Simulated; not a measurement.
## HgTe with Se replacing Te: Gradients around a point defect

Defect: Se replacing Te, neutral cell, 24 atoms; a supercell of HgTe (space group P3_121) built from a Materials Project structure (computed, not necessarily an observed phase), with all atoms left at the host's positions.

```
CELL_PARAMETERS angstrom
9.31088 0.00000 0.00000
-4.65544 8.06345 0.00000
0.00000 0.00000 10.42319
ATOMIC_POSITIONS crystal
Hg 0.15807 0.15807 0.00000
Hg 0.15807 0.65807 0.00000
Hg 0.65807 0.15807 0.00000
Hg 0.65807 0.65807 0.00000
Hg 0.00000 0.34193 0.66667
Hg 0.00000 0.84193 0.66667
Hg 0.50000 0.34193 0.66667
Hg 0.50000 0.84193 0.66667
Hg 0.34193 0.00000 0.33333
Hg 0.34193 0.50000 0.33333
Hg 0.84193 0.00000 0.33333
Hg 0.84193 0.50000 0.33333
Se 0.24279 0.24279 0.50000
Te 0.24279 0.74279 0.50000
Te 0.74279 0.24279 0.50000
Te 0.74279 0.74279 0.50000
Te 0.00000 0.25721 0.16667
Te 0.00000 0.75721 0.16667
Te 0.50000 0.25721 0.16667
Te 0.50000 0.75721 0.16667
Te 0.25721 0.00000 0.83333
Te 0.25721 0.50000 0.83333
Te 0.75721 0.00000 0.83333
Te 0.75721 0.50000 0.83333
```

Atoms are numbered from 1 in the order listed; like atoms form one site, named after its first atom.

The defect sits at fractional position (0.2428, 0.2428, 0.5000).

Computed with an electronic-structure code: DFT, PBE, plane waves and PAW, scalar-relativistic, 420 eV cutoff, Γ-centred 3×3×2 k-points, Fermi–Dirac smearing 0.01 eV.

C_Q = eQV_zz/h, which is 24.18 MHz for Q = 1 b and V_zz = 10²¹ V/m²; η = (V_xx − V_yy)/V_zz.

Moments used: Q(201Hg) = 387.0 mb. A dash for C_Q marks nuclei without such a moment.

The last gradient column comes from a run on the pure host: its own cell of 6 atoms at the same lattice, PBE, 8×8×4 k-points, atoms as given. Small differences can come from the two k-meshes.

(1) List the sites by distance from the defect with their parameters.

## Answers

(1) The run is not spin-polarised.

```json
{"site": "Se", "atoms alike": "1", "distance (Å)": "0.00", "to the next image (Å)": "9.31", "V_zz (10²¹ V/m²)": "-26.9", "η": "0.47", "C_Q (MHz)": "–", "V_zz (η) in the pure host": "Te -36.3 (0.62)"}
{"site": "Hg7", "atoms alike": "2", "distance (Å)": "2.72", "to the next image (Å)": "7.62", "V_zz (10²¹ V/m²)": "-36.1", "η": "0.11", "C_Q (MHz)": "-338", "V_zz (η) in the pure host": "-41.7 (0.09)"}
{"site": "Hg5", "atoms alike": "2", "distance (Å)": "3.33", "to the next image (Å)": "6.86", "V_zz (10²¹ V/m²)": "-42.8", "η": "0.14", "C_Q (MHz)": "-401", "V_zz (η) in the pure host": "-41.7 (0.09)"}
{"site": "Hg6", "atoms alike": "2", "distance (Å)": "3.69", "to the next image (Å)": "6.67", "V_zz (10²¹ V/m²)": "-41.9", "η": "0.10", "C_Q (MHz)": "-392", "V_zz (η) in the pure host": "-41.7 (0.09)"}
{"site": "Te19", "atoms alike": "2", "distance (Å)": "4.18", "to the next image (Å)": "7.33", "V_zz (10²¹ V/m²)": "-37.3", "η": "0.59", "C_Q (MHz)": "–", "V_zz (η) in the pure host": "-36.3 (0.62)"}
{"site": "Te17", "atoms alike": "2", "distance (Å)": "4.18", "to the next image (Å)": "7.33", "V_zz (10²¹ V/m²)": "-36.3", "η": "0.60", "C_Q (MHz)": "–", "V_zz (η) in the pure host": "-36.3 (0.62)"}
{"site": "Te20", "atoms alike": "2", "distance (Å)": "5.41", "to the next image (Å)": "7.01", "V_zz (10²¹ V/m²)": "-38.8", "η": "0.59", "C_Q (MHz)": "–", "V_zz (η) in the pure host": "-36.3 (0.62)"}
{"site": "Hg2", "atoms alike": "2", "distance (Å)": "6.77", "to the next image (Å)": "6.77", "V_zz (10²¹ V/m²)": "-41.5", "η": "0.09", "C_Q (MHz)": "-388", "V_zz (η) in the pure host": "-41.7 (0.09)"}
```

The nearest sites are listed, then the nearest (where missing) and the farthest of each element: 8 of 14 sites, with |V_zz| up to 41.8 on the others.

Against the pure host, among the host's own atoms, the gradient tensor moves most on Hg7 at 2.72 Å, by 5.77 along its most changed direction (V_zz from -41.7 to -36.1); on Hg2, the farthest listed (6.77 Å), it moves by 0.25.

The impurity has 2 Hg at 2.72 Å, angle 105°; also 2 Hg at 3.33 Å.

The defect repeats with the cell of 24 atoms, so it feels its images. Hg2 lies about as near to a second image as to the first, so V_zz and η there (zeros too) aren't those beside a lone defect. Spin–orbit coupling is left out, which by the program's warning shifts gradients at and beside heavy atoms such as Hg by some per cent, and by up to a factor of two. The neighbours have not yet relaxed around the defect (largest force 0.86 eV/Å), and relaxing can change the values around it severalfold.

Hardware: 4 threads of Intel Xeon 6975P-C (Granite Rapids) (x86_64; 40 cores open to the job, memory cap 8.0 GiB, no GPU), a shared host with a load of 0.5 a core. Wall time 42 s, CPU time 2.5 min, peak memory 4.2 GiB.
